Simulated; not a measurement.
**How the vibrations of AlN change with volume**

Theory: DFT PBEsol, scalar-relativistic, plane waves, PAW. Cutoff 420 eV, 10×10×10 k-points (Γ-centred), fixed occupations. No spin polarisation. Phonons by linear response, acoustic sum rule imposed.

The cell, relaxed at this level:
```
Al N
1.0
     0.00000    2.18884    2.18884
     2.18884    0.00000    2.18884
     2.18884    2.18884    0.00000
Al N
1 1
Direct
  0.00000 0.00000 0.00000
  0.75000 0.75000 0.75000
```

Cells at 0.98 and 1.02 times the equilibrium volume were relaxed in shape and atoms as far as symmetry leaves them free; γ = −d ln ν / d ln V, modes matched by rank.

**Question.** Give the optical frequencies at Γ without the LO field (cm⁻¹) at the three volumes and the mode Grüneisen parameters.

**Answer.**
| 0.98 V | V | 1.02 V | γ | degeneracy |
| --- | --- | --- | --- | --- |
| 668 | 648 | 630 | 1.44 | 3 |

**Question.** What pressures hold the two strained cells, and what bulk modulus follows?

**Answer.** 4.21 GPa at 0.98 V and -3.82 GPa at 1.02 V, so B = −dP/d ln V ≈ 201 GPa.

**Question.** How does the gap respond?

**Answer.** It is 3.20, 3.19 and 3.18 eV at 0.98, 1 and 1.02 V: dE_g/d ln V = -0.5 eV.

**Question.** And the dielectric constants (a third of the trace)?

**Answer.** ε∞: 4.61, 4.65, 4.68; ε0: 8.4, 8.6, 8.8, in order of rising volume.

This zinc-blende form isn't the usual stable structure of the compound.

Wall-clock times, where recorded: PBEsol single point (2 runs, 2 atoms), 0.41 s each on one thread of AMD EPYC 9R45 (Zen 5); PBEsol cell relaxation (2 atoms), 3.6 s on one thread of Intel Xeon Platinum 8488C (Sapphire Rapids); PBEsol phonon run (3 runs), 8.4 to 8.8 s each on one thread of AMD EPYC 9R45 (Zen 5). Each time covers all that its run computed. The hosts were shared with other jobs. The program was a development build.
